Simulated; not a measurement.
**BP (F-43m): a single-point run**

The task is a single-point run on BP (F-43m). The structure is shown as the input types it.

Computed with an electronic-structure code (DFT PBEsol, scalar-relativistic, plane waves, PAW, unless a step's input says otherwise).

## (1) Starting point

Symmetry: F-43m, No. 216, cubic system. The conventional cell has a = 8.542 Å, b = 8.542 Å, c = 8.542 Å, α = 90.00°, β = 90.00°, γ = 90.00°. B (site symmetry -43m) has 4 P at 3.70 Å as nearest neighbours. P (site symmetry -43m) has 4 B at 3.70 Å as nearest neighbours.

Structure file:

```
CELL_PARAMETERS angstrom
0.00000 4.27088 4.27088
4.27088 0.00000 4.27088
4.27088 4.27088 0.00000
ATOMIC_POSITIONS crystal
B 0.00000 0.00000 0.00000
P 0.75000 0.75000 0.75000
```

## (2) The calculation

File input.yaml:

```yaml
crystal:
  lattice:
    - [0.0, 4.27088423, 4.27088423]
    - [4.27088423, 0.0, 4.27088423]
    - [4.27088423, 4.27088423, 0.0]
  atoms:
    - { symbol: B, position: [0.0, 0.0, 0.0] }
    - { symbol: P, position: [0.75, 0.75, 0.75] }
basis:
  ecutwfc: 420
  ecutrho_ratio: 4
kpoints:
  mp_grid: { grid: [12, 12, 12] }
hamiltonian:
  xc: pbesol
scf:
  occupations: { method: gaussian, width: 0.05 }
  max_iter: 60
output:
  forces: true
  stress: true
```

On the command line:

```sh
dft run input.yaml --threads 4 --pin off --max-ram 4096MiB --backend cpu --events-out ev --progress --plain --runs-dir out
```

Q: Will this input give a usable result? If not, why, and what should change?

The run converged and reported no error. That alone doesn't make the input a sound one.

Lengths in bohr were typed where ångström are read, so every distance is 1.89 times too long and the bonds are broken. The shortest distance in the input is 3.70 Å, between atoms 1 (B) and 2 (P).

The cure: divide the lengths by 1.8897.

Of two timed runs behind this (inputs of 2 atoms), the shorter needed 0.74 s of wall time and the longer 2.2 s, on 4 threads (processor not recorded). Among them: PBEsol single point, 0.74 s. The program was a development build.
